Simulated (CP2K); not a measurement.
# revPBE-D3(BJ)/TZV2P-MOLOPT-PBE-GTH (core potential) run of CHF3 (trifluoromethane)

Aim: the energy change on altering one bond length of CHF3 (trifluoromethane) at revPBE-D3(BJ)/TZV2P-MOLOPT-PBE-GTH (core potential), from 2 runs. 

The calculation is run with CP2K 2026.2.

**The experiment to reproduce.**

From NIST CCCBDB, for the gas: dipole moment 1.65 D.

How close the calculation comes is told below.

## Step 1: The molecule

CHF3 has 5 atoms, charge 0, and is taken as a singlet. SMILES: `FC(F)F`. The coordinates come from a PBE0-D4/def2-TZVP relaxation.

Bond lengths: F1–C2 1.331 Å, C2–F3 1.331 Å, C2–F4 1.331 Å, C2–H5 1.093 Å. Angles: F1–C2–F3 108.5°, F1–C2–F4 108.5°, F3–C2–F4 108.5°, F1–C2–H5 110.4°, F3–C2–H5 110.4°, F4–C2–H5 110.4°.

## Step 2: The energy at revPBE-D3(BJ)/TZV2P-MOLOPT-PBE-GTH (core potential)

Contents of calc.inp:

```
&GLOBAL
    PROJECT_NAME calc
    RUN_TYPE ENERGY
    PRINT_LEVEL MEDIUM
&END

&FORCE_EVAL
    METHOD Quickstep
    &DFT
        BASIS_SET_FILE_NAME BASIS_MOLOPT_UZH
        POTENTIAL_FILE_NAME POTENTIAL_UZH
        CHARGE 0
        MULTIPLICITY 1
        &QS
            METHOD GPW
            EPS_DEFAULT 1.0E-10
        &END
        # real-space grids
        &MGRID
            CUTOFF 400
            REL_CUTOFF 50
            NGRIDS 4
        &END
        &POISSON
            PERIODIC NONE
            POISSON_SOLVER WAVELET
        &END
        # SCF settings
        &SCF
            SCF_GUESS ATOMIC
            EPS_SCF 1.0E-06
            MAX_SCF 150
            ADDED_MOS 10
            &DIAGONALIZATION
                ALGORITHM STANDARD
            &END
            &MIXING
                METHOD DIRECT_P_MIXING
                ALPHA 0.4
            &END
        &END
        &XC
            &XC_FUNCTIONAL
                &PBE
                    PARAMETRIZATION REVPBE
                &END
            &END
            &VDW_POTENTIAL
                POTENTIAL_TYPE PAIR_POTENTIAL
                &PAIR_POTENTIAL
                    TYPE DFTD3(BJ)
                    PARAMETER_FILE_NAME dftd3.dat
                    REFERENCE_FUNCTIONAL revPBE
                    R_CUTOFF 15
                &END
            &END
        &END
        # extra output
        &PRINT
            &MOMENTS
                PERIODIC F
                REFERENCE COM
                MAX_MOMENT 1
            &END
            &MO ON
                ENERGIES T
                OCCUPATION_NUMBERS T
                NDIGITS 6
                &EACH
                    QS_SCF 0
                &END
                ADD_LAST NUMERIC
            &END
            &HIRSHFELD OFF
            &END
        &END
    &END
    # atoms, cell and kinds
    &SUBSYS
        &CELL
            ABC [angstrom] 12.1 12.1 12.1
            PERIODIC NONE
        &END
        &COORD
            F      5.243960     5.566080     7.119305
            C      5.932110     5.952140     6.046935
            F      6.959960     5.122010     5.882645
            F      5.140040     5.860690     4.980695
            H      6.286980     6.977990     6.170985
        &END
        &KIND F
            BASIS_SET TZV2P-MOLOPT-PBE-GTH-q7
            POTENTIAL GTH-PBE-q7
        &END
        &KIND C
            BASIS_SET TZV2P-MOLOPT-PBE-GTH-q4
            POTENTIAL GTH-PBE-q4
        &END
        &KIND H
            BASIS_SET TZV2P-MOLOPT-PBE-GTH-q1
            POTENTIAL GTH-PBE-q1
        &END
    &END
&END
```

Command:

```console
$ OMP_NUM_THREADS=1 cp2k.psmp -i calc.inp > calc.out 2>&1
```

What it wrote:

```text
CP2K| version string:                                       CP2K version 2026.2
[...]
 GLOBAL| Method name                                                        CP2K
[...]
 GLOBAL| Run type                                                         ENERGY
[...]
 DFT| Spin restricted Kohn-Sham (RKS) calculation                            RKS
 DFT| Multiplicity                                                             1
[...]
 DFT| Charge                                                                   0
[...]
 FUNCTIONAL| PBE:
[...]
 QS| Method:                                                                 GPW
[...]
 QS| Density cutoff [a.u.]:                                                200.0
[...]
 QS| Relative density cutoff [a.u.]:                                        25.0
[...]
                             - Atoms:                                          5
[...]
                             - Spherical basis functions:                    130
[...]
 Number of electrons:                                                         26
[...]
     1 P_Mix/Diag. 0.40E+00    3.3     0.73248937       -79.1727627833 -7.92E+01
[...]
    12 DIIS/Diag.  0.93E-06    2.6     0.00000031       -79.0963670214 -1.17E-11
  *** SCF run converged in    12 steps ***
[...]
  Overlap energy of the core charge distribution:               0.00000031180549
  Self energy of the core charge distribution:               -207.79785743721402
  Core Hamiltonian energy:                                     59.22623048513478
  Hartree energy:                                              85.67456909466604
  Exchange-correlation energy:                                -16.19478693398355
  Dispersion energy:                                           -0.00452254179343
  Total energy:                                               -79.09636702138471
[...]
                     Mulliken Population Analysis
 #  Atom  Element  Kind  Atomic population                           Net charge
       1     F        1          7.234969                             -0.234969
       2     C        2          3.343542                              0.656458
       3     F        1          7.235867                             -0.235867
       4     F        1          7.235754                             -0.235754
       5     H        3          0.949868                              0.050132
 # Total charge                             26.000000                 -0.000000
[...]
  Dipole moment [Debye]
    X=  0.4749452E+00 Y=  0.1372897E+01 Z=  0.1643016E+00  Total=      1.4619894
 ENERGY| Total FORCE_EVAL ( QS ) energy [hartree]            -79.096367021384708
[...]
```

Run time: 35 s. Hardware: 1 thread of Arm Neoverse V1, shared host; peak memory 1.2 GiB.

## Step 3: The distorted shape, same level

Contents of gas.inp:

```
&GLOBAL
  PROJECT gas
  RUN_TYPE ENERGY
  PRINT_LEVEL MEDIUM
&END
&FORCE_EVAL
  METHOD QS
  &DFT
    BASIS_SET_FILE_NAME BASIS_MOLOPT_UZH
    POTENTIAL_FILE_NAME POTENTIAL_UZH
    &QS
      METHOD GPW
      EPS_DEFAULT 1.0E-10
    &END
    &MGRID
      CUTOFF 400
      REL_CUTOFF 50
      NGRIDS 4
    &END
    &POISSON
      PERIODIC NONE
      POISSON_SOLVER WAVELET
    &END
    &SCF
      SCF_GUESS ATOMIC
      EPS_SCF 1.0E-06
      MAX_SCF 30
      &OT
        MINIMIZER DIIS
        PRECONDITIONER FULL_ALL
      &END
      &OUTER_SCF
        EPS_SCF 1.0E-06
        MAX_SCF 5
      &END
    &END
    &XC
      &XC_FUNCTIONAL
        &PBE
          PARAMETRIZATION REVPBE
        &END
      &END
      &VDW_POTENTIAL
        POTENTIAL_TYPE PAIR_POTENTIAL
        &PAIR_POTENTIAL
          TYPE DFTD3(BJ)
          PARAMETER_FILE_NAME dftd3.dat
          REFERENCE_FUNCTIONAL revPBE
          R_CUTOFF 15
        &END
      &END
    &END
    &PRINT
      &MOMENTS
        PERIODIC F
        REFERENCE COM
        MAX_MOMENT 1
      &END
      &MO_CUBES
        NLUMO 3
        NHOMO -1
        WRITE_CUBE F
      &END
      &HIRSHFELD OFF
      &END
    &END
  &END
  &SUBSYS
    &CELL
      ABC 13.1 13.1 13.1
      PERIODIC NONE
    &END
    &COORD
      F     -1.094483    -1.560688     0.930334
      C     -0.406333    -1.174628    -0.142036
      F      0.621517    -2.004758    -0.306326
      F     -1.198403    -1.266078    -1.208276
      H      0.374370     1.082210     0.130870
    &END
    &TOPOLOGY
      &CENTER_COORDINATES
      &END
    &END
    &KIND F
      BASIS_SET TZV2P-MOLOPT-PBE-GTH-q7
      POTENTIAL GTH-PBE-q7
    &END
    &KIND C
      BASIS_SET TZV2P-MOLOPT-PBE-GTH-q4
      POTENTIAL GTH-PBE-q4
    &END
    &KIND H
      BASIS_SET TZV2P-MOLOPT-PBE-GTH-q1
      POTENTIAL GTH-PBE-q1
    &END
  &END
&END
```

Command:

```console
$ OMP_NUM_THREADS=1 cp2k.psmp -i gas.inp -o gas.out
```

What it wrote, shortened:

```text
CP2K| version string:                                       CP2K version 2026.2
[...]
 GLOBAL| Method name                                                        CP2K
[...]
 GLOBAL| Run type                                                         ENERGY
[...]
 DFT| Spin restricted Kohn-Sham (RKS) calculation                            RKS
 DFT| Multiplicity                                                             1
[...]
 DFT| Charge                                                                   0
[...]
 FUNCTIONAL| PBE:
[...]
 QS| Method:                                                                 GPW
[...]
 QS| Density cutoff [a.u.]:                                                200.0
[...]
 QS| Relative density cutoff [a.u.]:                                        25.0
[...]
                             - Atoms:                                          5
[...]
                             - Spherical basis functions:                    130
[...]
 Number of electrons:                                                         26
[...]
     1 OT DIIS     0.15E+00    4.0     0.17546705       -76.6890787345 -7.67E+01
[...]
    29 OT DIIS     0.15E+00    3.2     0.00000097       -78.9358810339 -4.40E-11
  *** SCF run converged in    29 steps ***
[...]
  Overlap energy of the core charge distribution:               0.00000001166677
  Self energy of the core charge distribution:               -207.79785743721402
  Core Hamiltonian energy:                                     58.73074393251477
  Hartree energy:                                              86.10565386736637
  Exchange-correlation energy:                                -15.96977701633304
  Dispersion energy:                                           -0.00464439194037
  Total energy:                                               -78.93588103393952
[...]
                     Mulliken Population Analysis
 #  Atom  Element  Kind  Atomic population                           Net charge
       1     F        1          7.205572                             -0.205572
       2     C        2          3.354321                              0.645679
       3     F        1          7.206666                             -0.206666
[...]
  Dipole moment [Debye]
    X= -0.1216296E-01 Y= -0.3775499E-01 Z= -0.5268714E-02  Total=      0.0400142
[...]
 HOMO - LUMO gap [eV] :    2.229403
 ENERGY| Total FORCE_EVAL ( QS ) energy [hartree]            -78.935881033939523
[...]
```

Run time: 99 s. Hardware: 1 thread of Arm Neoverse V1, shared host; peak memory 1.4 GiB.

## Step 4: Outcome

Level: revPBE-D3(BJ)/TZV2P-MOLOPT-PBE-GTH (core potential).

```
                                                         quantity          value
                                        first shape: total energy   -79.09637 Eh
                                       first shape: dipole moment         1.46 D
                                         first shape: HOMO energy       -9.41 eV
                                         first shape: LUMO energy        1.78 eV
                                       first shape: HOMO–LUMO gap       11.19 eV
                                   first shape: dispersion energy  -11.87 kJ/mol
                                    distorted shape: total energy   -78.93588 Eh
                                   distorted shape: dipole moment         0.04 D
                                     distorted shape: HOMO energy       -7.03 eV
                                     distorted shape: LUMO energy       -4.80 eV
                                   distorted shape: HOMO–LUMO gap        2.23 eV
                               distorted shape: dispersion energy  -12.19 kJ/mol
energy change with the C2–H5 bond stretched from 1.093 to 2.404 Å       4.367 eV
```

One bond (distorted shape) is far stretched, which a spin-restricted single reference describes badly; a broken-symmetry solution may lie lower. With the C2–H5 bond stretched from 1.093 to 2.404 Å the energy rises by 4.37 eV (421 kJ/mol). The first shape isn't relaxed at this level, so the change isn't measured from a minimum. A restricted reference can't describe the breaking bond well at this length. Experiment gives 1.65 D for the dipole moment (NIST CCCBDB), so the computed value is 0.19 D (11 %) too low.
